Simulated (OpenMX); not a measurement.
Set up this calculation in OpenMX 3.8.5, as the native input.

```yaml
Task: single point
Functional: PBE
Potentials_or_basis: OpenMX 2013 PBE set, Rh7.0-s3p2d2, Nb7.0-s3p2d2, grid cutoff 400 Ry
k_mesh: 7 × 7 × 5
Occupations: fermi-dirac, width 0.05 eV
Spin: no spin polarisation
Mixing_scheme: rmm-diisk
SCF_threshold: 1e-08 Ha
Solver: band
Max_SCF_cycles: 100
```

The system is NbRh.

```
Rh Nb
1.0
     2.95568    0.00000    0.00000
     0.00000    2.95568    0.00000
     0.00000    0.00000    3.80900
Rh Nb
1 1
Cartesian
  1.4778 1.4778 1.9045
  0.0000 0.0000 0.0000
```

One way to write it, as run:

NbRh.dat

```
System.CurrrentDirectory             ./
System.Name                          NbRh
DATA.PATH                            ./DFT_DATA13
level.of.stdout                      1
level.of.fileout                     0
Species.Number                       2
<Definition.of.Atomic.Species
  Rh  Rh7.0-s3p2d2           Rh_PBE13
  Nb  Nb7.0-s3p2d2           Nb_PBE13
Definition.of.Atomic.Species>

Atoms.Number                         2
Atoms.SpeciesAndCoordinates.Unit     FRAC
<Atoms.SpeciesAndCoordinates
    1  Rh    0.5000000000    0.5000000000    0.5000000000   7.500  7.500
    2  Nb    0.0000000000    0.0000000000    0.0000000000   6.500  6.500
Atoms.SpeciesAndCoordinates>

Atoms.UnitVectors.Unit               Ang
<Atoms.UnitVectors
     2.9556800000    0.0000000000    0.0000000000
     0.0000000000    2.9556800000    0.0000000000
     0.0000000000    0.0000000000    3.8090000000
Atoms.UnitVectors>

scf.XcType                           GGA-PBE
scf.SpinPolarization                 off
scf.ElectronicTemperature            580.226
scf.energycutoff                     400.0
scf.maxIter                          100
scf.EigenvalueSolver                 band
scf.Kgrid                            7 7 5
scf.Mixing.Type                      rmm-diisk
scf.Init.Mixing.Weight               0.05
scf.Min.Mixing.Weight                0.001
scf.Max.Mixing.Weight                0.3
scf.Mixing.History                   25
scf.Mixing.StartPulay                8
scf.criterion                        1.0e-8
scf.stress.tensor                    on
MD.Type                              nomd
```

Potentials or basis: OpenMX 2013 PBE set, Rh7.0-s3p2d2, Nb7.0-s3p2d2, grid cutoff 400 Ry.

Run with:

```sh
$ openmx NbRh.dat -nt 1 > NbRh.std
```

Results of the run:

```json
{"Pressure": "-5.7 GPa", "Band gap on the k mesh": "none (metal or under the smearing width)"}
```

Caveat: the basis of atomic orbitals isn't converged, which shifts pressures, moduli and gaps.

Run time: 3 min on 1 thread of Intel(R) Xeon(R) 6975P-C (Granite Rapids) (shared host), peak memory 0.7 GiB.
